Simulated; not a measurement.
**Sensitivity of the gradients in CaH12Cl2O6 to the input**

This input was run with an electronic-structure code:

```yaml
crystal:
  lattice:
    - [7.876, 0.0, 0.0]
    - [-3.938, 6.8208160802, 0.0]
    - [0.0, 0.0, 3.954]
  atoms:
    - { symbol: Ca, position: [0.0, 0.0, 0.0] }
    - { symbol: H, position: [0.7654298836, 0.1137086675, 0.5182199816] }
    - { symbol: H, position: [0.8862913325, 0.6517212161, 0.5182199816] }
    - { symbol: H, position: [0.3482787839, 0.2345701164, 0.5182199816] }
    - { symbol: H, position: [0.1137086675, 0.7654298836, 0.4817800184] }
    - { symbol: H, position: [0.6517212161, 0.8862913325, 0.4817800184] }
    - { symbol: H, position: [0.2345701164, 0.3482787839, 0.4817800184] }
    - { symbol: H, position: [0.4359200138, 0.1003462216, 0.0991638502] }
    - { symbol: H, position: [0.8996537784, 0.3355737922, 0.0991638502] }
    - { symbol: H, position: [0.6644262078, 0.5640799862, 0.0991638502] }
    - { symbol: H, position: [0.1003462216, 0.4359200138, 0.9008361498] }
    - { symbol: H, position: [0.3355737922, 0.8996537784, 0.9008361498] }
    - { symbol: H, position: [0.5640799862, 0.6644262078, 0.9008361498] }
    - { symbol: Cl, position: [0.6666666667, 0.3333333333, 0.4029826767] }
    - { symbol: Cl, position: [0.3333333333, 0.6666666667, 0.5970173233] }
    - { symbol: O, position: [0.7851820573, 0.0, 0.5] }
    - { symbol: O, position: [0.0, 0.7851820573, 0.5] }
    - { symbol: O, position: [0.2148179427, 0.2148179427, 0.5] }
    - { symbol: O, position: [0.3110347044, 0.0, 0.0] }
    - { symbol: O, position: [0.0, 0.3110347044, 0.0] }
    - { symbol: O, position: [0.6889652956, 0.6889652956, 0.0] }
kpoints:
  mp_grid: { grid: [1, 1, 2] }
scf:
  occupations: { method: fermi_dirac, width: 0.02 }
hamiltonian:
  xc: pbe
  pseudopotentials: { kind: paw }
  dispersion: d3bjatm
output:
  forces: true
  stress: true
  populations: true
  efg:
    quadrupole_moments_barn: { Ca: -0.0408, H: 0.00285783, Cl: -0.08112, O: -0.02558 }
    contact_densities: true
```

```sh
dft run input.yaml --threads 1 --pin off --max-ram 3072MiB --backend cpu --events-out ev --progress --plain --runs-dir out
```

It converged. Of its output the block on the nuclei alone is shown, without the SCF iterations, energies, forces and stress (one atom of each set):

```
--- PAW observables at the nuclei: V_zz in 10²¹ V/m², potentials from the cell's mean, atoms counted from 1 ---
  atom   1  Ca V_zz =    +0.324829   η = 0.0000   by run symmetry: allowed   C_q = -0.3205 MHz
            electrostatic potential = -2208.907344 V   contact ρ = 41252.009612 e/Å³
  atom   2  H  V_zz =    +3.551543   η = 0.1058   by run symmetry: allowed   C_q = +0.2454 MHz
            electrostatic potential = -33.866707 V   contact ρ = 2.907225 e/Å³
  atom   8  H  V_zz =    +3.565510   η = 0.1414   by run symmetry: allowed   C_q = +0.2464 MHz
            electrostatic potential = -34.153062 V   contact ρ = 2.909208 e/Å³
  atom  14  Cl V_zz =    -3.942912   η = 0.0000   by run symmetry: allowed   C_q = +7.7339 MHz
            electrostatic potential = -1771.874572 V   contact ρ = 24093.785445 e/Å³
  atom  16  O  V_zz =   -13.303955   η = 0.7885   by run symmetry: allowed   C_q = +8.2288 MHz
            electrostatic potential = -615.464874 V   contact ρ = 2154.753020 e/Å³
  atom  19  O  V_zz =   -14.725553   η = 0.7220   by run symmetry: allowed   C_q = +9.1081 MHz
            electrostatic potential = -615.866976 V   contact ρ = 2154.385309 e/Å³
```

(1) Can these gradients be trusted, and how do they compare with a run on standard settings?

Answers

(1) Not as converged values. Against the standard input the change is `kpoints.mp_grid.grid`: [3, 3, 5] → [1, 1, 2]; `hamiltonian.dispersion`: not typed → d3bjatm. A site carries the number of its first atom; V_zz in 10²¹ V/m².

| site | V_zz standard | η standard | V_zz here | η here |
| --- | --- | --- | --- | --- |
| Ca | 0.46 | 0.00 | 0.32 | 0.00 |
| H2 | 3.56 | 0.11 | 3.55 | 0.11 |
| H8 | 3.57 | 0.14 | 3.57 | 0.14 |
| Cl | -3.26 | 0.00 | -3.94 | 0.00 |
| O16 | -13.33 | 0.78 | -13.30 | 0.79 |
| O19 | -14.83 | 0.71 | -14.73 | 0.72 |

The largest change of V_zz is on Cl, from -3.26 to -3.94. In per cent, |V_zz| changes by 0 on H, +21 on Cl, -1 to 0 on O (all sites that start above 0.5). The dispersion term itself leaves the density as it is. In the changed run the k-mesh is coarser than the standard one, so its values aren't converged ones.

On the reference run: The lattice is static: at room temperature water may turn and average the couplings of its hydrogen.

Of two timed runs behind this (inputs of 21 atoms), the shorter took 4.1 s of wall time and the longer 26 s, on one thread of AMD EPYC 9R45 (Zen 5). The hosts were shared, and the program was a development build.
